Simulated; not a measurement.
Crystal: SbAs.

```
Sb As
1.0
     2.03271    1.17359    3.71659
    -2.03271    1.17359    3.71659
     0.00000   -2.34718    3.71659
Sb As
1 1
Direct
  0.77090 0.77090 0.77090
  0.22910 0.22910 0.22910
```

The cell is a database's computed one.

Base run:

| Property | Result |
| --- | --- |
| Program | unnamed code |
| Functional | PBE |
| Potentials or basis | all-electron LAPW, scalar-relativistic |
| Cutoff | 251 eV (chosen from the basis error) |
| Basis error allowed | 0.001 eV/atom |
| k mesh | 8 × 8 × 8 |
| Occupations | gaussian, width 0.019 eV |
| Spin | no spin polarisation |

Its results: pressure 1.2 GPa; largest force 0.161 eV/Å.

**Question.** The run is repeated on the same cell with these changes: functional from PBE to PBEsol; occupations from gaussian, width 0.019 eV to fermi-dirac, width 0.05 eV. What comes out?

**Answer.** Pressure -1.7 GPa; largest force 0.099 eV/Å.

Wall-clock times with 2 atoms in the input: PBE single point, 33 s; PBEsol band structure, 37 s. They ran on one thread of Arm Neoverse V1. This isn't a like-for-like benchmark. The hosts were shared, and the program was a development build.
